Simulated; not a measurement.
**Nb2SnC: relaxation of cell and atoms with PBEsol**

Crystal: Nb2SnC.

```
Sn Nb C
1.0
     3.28321    0.00000    0.00000
    -1.64160    2.84334    0.00000
     0.00000    0.00000   13.76861
Sn Nb C
2 4 2
Direct
  0.66667 0.33333 0.25000
  0.33333 0.66667 0.75000
  0.66667 0.33333 0.91668
  0.66667 0.33333 0.58332
  0.33333 0.66667 0.41668
  0.33333 0.66667 0.08332
  0.00000 0.00000 0.50000
  0.00000 0.00000 0.00000
```

The cell comes from a database or a generator and needn't be the stable form of this composition.

| Property | Result |
| --- | --- |
| Program | unnamed code |
| Task | relaxation of cell and atoms |
| Functional | PBEsol |
| Potentials or basis | built-in PAW |
| Cutoff | 420 eV (not typed: the program's choice for these potentials) |
| k mesh | 9 × 9 × 2 |
| Occupations | fermi-dirac, width 0.05 eV |
| Spin | no spin polarisation |
| Target pressure | 5 GPa |
| Target pressure (GPa) | 5 |

```
Relaxed volume                                         : 15.14 Å³/atom
Relaxed cell                                           : a = 3.201 Å, b = 3.201 Å, c = 13.650 Å, α = 90.00°, β = 90.00°, γ = 120.00°
Space group after relaxing (to 0.05 Å)                 : P6_3/mmc (No. 194)
Energy change on relaxing (the enthalpy is what falls) : -6.3 meV/atom
Ionic steps                                            : 5
Pressure after relaxing                                : 5.0 GPa
Largest force after relaxing                           : 0.007 eV/Å
Band gap on the k mesh                                 : none (metal or under the smearing width)
```

Forces on the atoms (eV/Å):
```
Sn   0.000  0.000  0.000
Sn   0.000  0.000  0.000
Nb   0.000  0.000  0.007
Nb   0.000  0.000 -0.007
Nb   0.000  0.000  0.007
Nb   0.000  0.000 -0.007
C    0.000  0.000  0.000
C    0.000  0.000  0.000
```

The path:
```csv
step,energy change (eV),largest force (eV/Å),volume (Å³)
1,0.0000,0.5495,128.53
2,-0.0766,0.1120,122.06
3,-0.0503,0.0122,121.02
4,-0.0541,0.0070,121.14
5,-0.0501,0.0069,121.14
```

Final structure:
```
Sn Nb C
1.0
     3.20117    0.00000    0.00000
    -1.60058    2.77229    0.00000
     0.00000    0.00000   13.65040
Sn Nb C
2 4 2
Cartesian
  1.6006 0.9241 3.4126
  0.0000 1.8482 10.2378
  1.6006 0.9241 12.5079
  1.6006 0.9241 7.9677
  0.0000 1.8482 5.6827
  0.0000 1.8482 1.1425
  0.0000 0.0000 6.8252
  0.0000 0.0000 0.0000
```

Levels at points of the mesh, in eV from the Fermi level:
```tsv
k point	band 40	band 41	band 42	band 43	band 44	band 45	band 46	band 47	band 48	band 49
(0.00, 0.00, 0.00)	-0.81	-0.79	-0.79	-0.78	-0.54	0.59	0.59	0.85	0.85	2.08
(0.00, 0.00, -0.50)	-0.80	-0.80	-0.80	-0.65	-0.65	0.71	0.71	0.71	0.71	2.09
```

It took 15 s on 4 threads of Arm Neoverse V2, with other jobs on the host, peak memory 0.58 GiB.

Caveat: the plane-wave basis is chosen anew once the cell has moved, so the energies of steps on either side of that aren't comparable; the PAW data sets come from PBE, with cores solved anew for the run's functional, which leaves a small shift of forces and pressure.
